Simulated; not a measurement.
**Mg$_{3}$ZnO$_{4}$: Mg jump into a vacancy**

Method: DFT PBE, scalar-relativistic, plane waves, PAW. The runs took a 420 eV cutoff, a Γ-centred 6×6×4 mesh and Gaussian smearing (0.05 eV). No spin polarisation.

The perfect supercell:

```
Mg Zn O
1.0
     3.02388   -3.02388    0.00000
     3.02388    3.02388    0.00000
     0.00000    0.00000    8.54467
Mg Zn O
6 2 8
Direct
  0.00000 0.50000 0.75048
  0.50000 0.00000 0.75048
  0.00000 0.00000 0.50000
  0.50000 0.50000 0.50000
  0.00000 0.50000 0.24952
  0.50000 0.00000 0.24952
  0.50000 0.50000 0.00000
  0.00000 0.00000 0.00000
  0.50000 0.50000 0.25282
  0.00000 0.00000 0.25282
  0.00000 0.50000 0.00000
  0.50000 0.00000 0.00000
  0.50000 0.50000 0.74718
  0.00000 0.00000 0.74718
  0.00000 0.50000 0.50000
  0.50000 0.00000 0.50000
```

Atom 3 (Mg) is removed, leaving a vacancy of charge -2 (uniform background), and atom 4 jumps 3.02 Å into it. The vacancy and the half-way point are each relaxed at fixed cell, keeping their symmetry. The supercell is small, and one in 6 of its Mg atoms is missing. It repeats after two jumps, so the jumping atom has a vacancy on both sides, which can shift the barrier from that beside a lone vacancy.

Task: How high does the half-way point lie?

Result: 3.11 eV above the relaxed vacancy, with the jumping atom 0.00 Å off the straight line, where the cell's symmetry pins it, so a bent path, which could be lower, wasn't tried. This is the barrier if that point is a first-order saddle, which wasn't checked.

Cost: 2 runs of about 4.9 core-minutes in all, on Arm Neoverse V2 (shared hosts).